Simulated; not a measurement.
Predict the output of the script below (unnamed code through its Python package).

Contents of `POSCAR_rupbo3`:
```text
RuPbO3
1.0
   4.00014300    0.00000000    0.00000000
   0.00000000    4.00014300    0.00000000
   0.00000000    0.00000000    4.00014300
Ru Pb O
1 1 3
Direct
   0.00000000    0.00000000    0.00000000
   0.50000000    0.50000000    0.50000000
   0.00000000    0.00000000    0.50000000
   0.00000000    0.50000000    0.00000000
   0.50000000    0.00000000    0.00000000
```

`plus_u.py`
```python
'''DFT+U scan for RuPbO3.'''

import warnings

import dft as az
from ase.io import read
import numpy as np
from tabulate import tabulate


def count_gap(report):
    # lowest empty less highest filled band, counting bands; zero where they overlap
    return max(report.get('gap_by_band_count_ev') or 0.0, 0.0)


def main() -> None:
    warnings.simplefilter('ignore', az.DeckWarning)

    atoms = read('POSCAR_rupbo3', format='vasp')
    rupbo3 = az.Crystal.from_ase(atoms)

    calculation = rupbo3.calculation()
    calculation = calculation.kpoints(spacing=0.26).functional('pbesol')
    calculation = calculation.occupations('fermi_dirac')
    calculation = calculation.band_table()
    rows = []
    for u in [1.0, 3.0, 5.0, 7.0]:
        data = calculation.hubbard('Ru', 'd', u_eff=u).run(threads=1, backend='cpu').report
        shell = data['hubbard']['n_scf']
        rows.append((u, count_gap(data), sum(shell) / len(shell), data['n_iterations']))
    print(tabulate(rows, headers=['U_eff eV', 'gap by band count eV', 'Ru d occupation (projector)', 'iterations'], floatfmt='.4f', tablefmt='simple'))
    print('eigenvalues of the first occupation matrix at the last U, by spin:')
    for channel in data['hubbard']['n_eig'][0]:
        print('  ', ' '.join(f'{n:.3f}' for n in channel))


if __name__ == '__main__':
    main()
```

```console
$ python plus_u.py
  U_eff eV    gap by band count eV    Ru d occupation (projector)    iterations
----------  ----------------------  -----------------------------  ------------
    1.0000                  0.0000                         6.3854             9
    3.0000                  0.0000                         6.4170             9
    5.0000                  0.0000                         6.4499             9
    7.0000                  0.0000                         6.4822             9
eigenvalues of the first occupation matrix at the last U, by spin:
   0.327 0.327 0.862 0.862 0.862
```

Caveats:
- The run is spin-unpolarised.
- For a metal this k-point mesh is coarse: on a finer one energies can move by several to tens of meV an atom and pressures by half a GPa or more, differences at one mesh by less.
- A gap by band count of zero or less means overlapping bands, a metal.
- A Hubbard U without spin forces both spins into the same orbitals, which can open a gap or pick a state that a spin-polarised run wouldn't.
- The structure comes from a database of computed cells and needn't be a stable or known phase.
- Gaps and levels are Kohn-Sham values on a finite set of k-points, without spin-orbit coupling.
- Shell occupations and the effect of U depend on the projectors; a run with no .spin step is spin-unpolarised, and each U may end in a state that isn't the lowest.
- The script silences the warnings on its input, which a real study should read.
- Timing: 13 s on 1 thread of Arm Neoverse V1, on a shared host, peak memory 0.48 GiB.
